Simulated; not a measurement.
ScAl: convergence with smearing width

ScAl:

```
CELL_PARAMETERS angstrom
2.16340 -5.25022 0.00000
2.16340 5.25022 0.00000
0.00000 0.00000 3.77129
ATOMIC_POSITIONS crystal
Sc 0.12983 0.85665 0.24829
Sc 0.87299 0.13762 0.75377
Al 0.40637 0.57336 0.24337
Al 0.58814 0.41624 0.74468
```

The cell comes from a database or a generator and needn't be the stable form of this composition.

The cell isn't the ideal one: atoms moved at random, drawn with an rms of 0.05 Å.

| Property | Result |
| --- | --- |
| Program | unnamed code |
| Task | convergence study |
| Functional | PBEsol |
| Potentials or basis | built-in PAW |
| Cutoff | 420 eV (not typed: the program's choice for these potentials) |
| k mesh | 5 × 5 × 5 |
| Occupations | cold, width 0.3 eV |
| Spin | no spin polarisation |

These are the settings of the first run; the series varies smearing width, with any setting tied to it.

Hardware: 2 threads of Arm Neoverse V2, on a shared host.

Task: The values tried are 0.3 eV, 0.2 eV, 0.15 eV, 0.1 eV, 0.05 eV, 0.025 eV, 0.01 eV, 0.005 eV, loosest first. From which on does the largest force stay within 0.005 eV/Å of the tightest run that finished?

Result: From 0.2 eV on.

```
smearing width  energy less the tightest run, at zero smearing (meV/atom)  pressure (GPa)  largest force (eV/Å)  SCF cycles  CPU time (s)  peak memory (GiB)
        0.3 eV                                                       0.48           -2.05                 0.386           6           7.7               0.35
        0.2 eV                                                      -0.69           -2.08                 0.398           6           7.5               0.35
       0.15 eV                                                      -0.41           -2.08                 0.398           6           7.5               0.35
        0.1 eV                                                       0.09           -2.08                 0.397           6           7.5               0.35
       0.05 eV                                                       0.02           -2.09                 0.397           6           7.5               0.35
      0.025 eV                                                      -0.03           -2.10                 0.400           7           8.1               0.35
       0.01 eV                                                       0.00           -2.10                 0.402           7           8.1               0.36
      0.005 eV                                                       0.00           -2.10                 0.402           7           8.2               0.35
```

Against the tightest run, the energy stays within 1 meV/atom from 0.3 eV on; the pressure stays within 0.1 GPa from 0.3 eV on. Narrower smearing needs a denser k mesh, so at a fixed mesh the narrowest width isn't the most accurate. The tightest run that finished is the yardstick and may itself not be fully converged.

Caveat, for the tightest run too: the PAW data sets come from PBE, with cores solved anew for the run's functional, which leaves a small shift of forces and pressure.
